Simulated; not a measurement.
## F interstitial in C

Method: DFT PBE+D3(BJ), scalar-relativistic, plane waves, PAW. Settings: 420 eV cutoff, 4×4×4 k-mesh, shifted by half a step, Gaussian smearing of 0.01 eV, collinear spin.

Host crystal, relaxed:

```xyz
2
Lattice="2.1347 -1.2325 -0.0108 2.1347 1.2325 -0.0108 -1.4016 0.0000 3.3811" Properties=species:S:1:pos:R:3 pbc="T T T"
C     3.5578    0.0000   -0.0176
C    -0.6901    0.0000    3.3771
```

Supercell of 18 atoms, rows in host cell vectors: -2 1 -1; 1 -2 -1; -1 -1 1. Atoms relax at the host's cell, keeping the symmetry that the supercell leaves at the site. The cell is small, so energies carry finite-size errors of tenths of an eV. The host is a metal.

The starting moments were lost, and the run ended without a moment.

Defect: F interstitial, charge 0.

Command:

```bash
dft run input.yaml --threads 4 --pin off --max-ram 8192MiB --backend cpu --events-out ev --progress --plain --runs-dir out
```

The input:

```yaml
crystal:
  lattice:
    - [-0.7330683196, 3.6973851341, -3.3702827575]
    - [-0.7330683196, -3.6973851341, -3.3702827575]
    - [-5.6709571555, 0.0, 3.4026574436]
  atoms:
    - { symbol: C, position: [0.3888381359, 0.7221714692, 0.1111236645], spin: 0.125 }
    - { symbol: C, position: [0.3888381359, 0.3888381359, 0.7777903311], spin: 0.125 }
    - { symbol: C, position: [0.0555048025, 0.0555048025, 0.1111236645] }
    - { symbol: C, position: [0.3888381359, 0.0555048025, 0.4444569978] }
    - { symbol: C, position: [0.0555048025, 0.7221714692, 0.7777903311] }
    - { symbol: C, position: [0.7221714692, 0.3888381359, 0.1111236645], spin: 0.125 }
    - { symbol: C, position: [0.0555048025, 0.3888381359, 0.4444569978] }
    - { symbol: C, position: [0.7221714692, 0.0555048025, 0.7777903311] }
    - { symbol: C, position: [0.7221714692, 0.7221714692, 0.4444569978] }
    - { symbol: C, position: [0.2778285308, 0.6111618641, 0.8888763355], spin: 0.125 }
    - { symbol: C, position: [0.2778285308, 0.2778285308, 0.5555430022] }
    - { symbol: C, position: [0.9444951975, 0.9444951975, 0.8888763355], spin: 0.125 }
    - { symbol: C, position: [0.2778285308, 0.9444951975, 0.2222096689] }
    - { symbol: C, position: [0.9444951975, 0.6111618641, 0.5555430022] }
    - { symbol: C, position: [0.6111618641, 0.2778285308, 0.8888763355], spin: 0.125 }
    - { symbol: C, position: [0.9444951975, 0.2778285308, 0.2222096689] }
    - { symbol: C, position: [0.6111618641, 0.9444951975, 0.5555430022] }
    - { symbol: C, position: [0.6111618641, 0.6111618641, 0.2222096689], spin: 0.125 }
    - { symbol: F, position: [0.7291666667, 0.6736111111, 0.9652777778], spin: 0.125 }
  host:
    lattice:
      - [2.1346751584, -1.2324617114, -0.010791562]
      - [2.1346751584, 1.2324617114, -0.010791562]
      - [-1.4016068388, 0.0, 3.3810743196]
    atoms:
      - { symbol: C, position: [0.833371533, 0.833371533, 0.0001140594] }
      - { symbol: C, position: [0.166628467, 0.166628467, 0.9998859406] }
basis:
  ecutwfc: 420
  xc_grid: 2
kpoints:
  mp_grid: { grid: [4, 4, 4], shift: [0.5, 0.5, 0.5] }
hamiltonian:
  xc: pbe
  dispersion: d3bj
scf:
  occupations: { method: gaussian, width: 0.01 }
output:
  forces: true
  stress: false
  eigenvalues: true
  populations: true
  charged_corrections: { defect_position: [0.72916667, 0.67361111, 0.96527778] }
  write_density: true
  write_potential: true
  elf: true
  volumetric_format: npy
magnetization:
  spin_polarized: true
relax:
  adjacent_minimum: "off"
  f_tol: 0.025
  max_steps: 45
```

From the output:

```
Warning: RAYON_NUM_THREADS=4 ignored (pool sized by the plan → 4); use --threads N
Crystal: 19 atoms, lattice volume = 159.780 Å³
Basis set: ecut = 420 eV, 3137 PW (Γ), exchange–correlation on 72×72×90 points (8 copies of the dense FFT grid, shifted against one another)
Bands: 59, of which v1, the nominal top of the filled ones, is band 40 counted from 1 (39 counted from 0)
Symmetry: 1 space group operations
Space group: P1 (ITA 1), of the structure as read, at distance tolerance 5.4e-5 Å
k-points: 32 of 64 (time reversal used)
relax step   1: F+E_penalty+E_count = -5322.33123262 eV  Δ(F+E_penalty+E_count) = +0.000e0 eV  max|allowed force component| = 6.031e0 eV/Å  Δτ_max = 0.0000 Å
relax step   2: F+E_penalty+E_count = -5323.65757436 eV  Δ(F+E_penalty+E_count) = -1.326e0 eV  max|allowed force component| = 2.219e0 eV/Å  Δτ_max = 0.1644 Å
relax step   3: F+E_penalty+E_count = -5323.86174527 eV  Δ(F+E_penalty+E_count) = -2.042e-1 eV  max|allowed force component| = 6.459e-1 eV/Å  Δτ_max = 0.1343 Å
relax step   4: F+E_penalty+E_count = -5323.89920377 eV  Δ(F+E_penalty+E_count) = -3.746e-2 eV  max|allowed force component| = 5.587e-1 eV/Å  Δτ_max = 0.0438 Å
relax step   5: F+E_penalty+E_count = -5323.95750566 eV  Δ(F+E_penalty+E_count) = -5.830e-2 eV  max|allowed force component| = 4.129e-1 eV/Å  Δτ_max = 0.1297 Å
relax step   6: F+E_penalty+E_count = -5324.00251086 eV  Δ(F+E_penalty+E_count) = -4.501e-2 eV  max|allowed force component| = 4.006e-1 eV/Å  Δτ_max = 0.0573 Å
relax step   7: F+E_penalty+E_count = -5324.04179563 eV  Δ(F+E_penalty+E_count) = -3.928e-2 eV  max|allowed force component| = 3.569e-1 eV/Å  Δτ_max = 0.0636 Å
relax step   8: F+E_penalty+E_count = -5324.08482072 eV  Δ(F+E_penalty+E_count) = -4.303e-2 eV  max|allowed force component| = 6.608e-1 eV/Å  Δτ_max = 0.1958 Å
relax step   9: F+E_penalty+E_count = -5324.10937357 eV  Δ(F+E_penalty+E_count) = -2.455e-2 eV  max|allowed force component| = 8.366e-2 eV/Å  Δτ_max = 0.0616 Å
relax step  10: F+E_penalty+E_count = -5324.11010981 eV  Δ(F+E_penalty+E_count) = -7.362e-4 eV  max|allowed force component| = 4.859e-2 eV/Å  Δτ_max = 0.0230 Å
relax step  11: F+E_penalty+E_count = -5324.11042303 eV  Δ(F+E_penalty+E_count) = -3.132e-4 eV  max|allowed force component| = 7.449e-3 eV/Å  Δτ_max = 0.0025 Å
SCF converged after 6 iterations
Free energy (F): -5324.110423 eV
E sigma→0 (E₀):  -5324.110419 eV
Fermi energy:    7.129047 eV
```

The relaxation gained 1.78 eV in 11 steps. Time: 6.8 min on 4 threads of Intel(R) Xeon(R) Platinum 8259CL CPU @ 2.50GHz (Skylake/Cascade Lake) (shared host), peak memory 0.92 GiB.